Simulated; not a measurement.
**LaBe₁₃: field gradients at two levels of theory**

Cell: a Materials Project structure (computed, not necessarily an observed phase) whose atoms were relaxed with PBE, the cell held.

```cif
data_LaBe13
_symmetry_space_group_name_H-M 'Fm-3c'
_symmetry_Int_Tables_number 226
_cell_length_a 10.4075
_cell_length_b 10.4075
_cell_length_c 10.4075
_cell_angle_alpha 90.000
_cell_angle_beta 90.000
_cell_angle_gamma 90.000
loop_
_atom_site_label
_atom_site_type_symbol
_atom_site_symmetry_multiplicity
_atom_site_Wyckoff_symbol
_atom_site_fract_x
_atom_site_fract_y
_atom_site_fract_z
La La 8 a 0.2500 0.7500 0.7500
Be3 Be 8 b 0.5000 0.0000 0.0000
Be5 Be 96 i 0.8881 0.5000 0.1751
```

One atom of each set is listed; the run and its k-mesh use a cell of 28 atoms with edges of 7.36, 7.36, 7.36 Å.

First run. Level of theory: DFT, PBE, plane waves and PAW, scalar-relativistic, 420 eV cutoff, Γ-centred 6×6×6 k-points, Fermi–Dirac smearing 0.05 eV.

```json
{"site": "Be5", "V_zz (10²¹ V/m²)": "0.15", "η": "0.36"}
```

Second run. The same atoms and settings, except that the functional is r2SCAN and the cutoff is 500 eV.

Task: What does the second run give?

Result: 

```tsv
site	V_zz	η	change of V_zz
Be5	0.15	0.33	0.00
```

No V_zz moves by more than 0.01. Sites without a gradient aren't listed.

The run finds no gap above 0.1 eV (a metal, or nearly one), so the gradients can move by 10 % or more with the k-mesh.

Timing: of two timed runs behind this (inputs of 28 atoms), the shorter took 48 s of wall time and the longer 67 s, on one thread of Arm Neoverse V1. Launch command: `dft run input.yaml --threads 1 --pin off --max-ram 2560MiB --backend cpu --events-out ev --progress --plain --runs-dir out`. The hosts were shared, so the times are rough. The program was a development build.
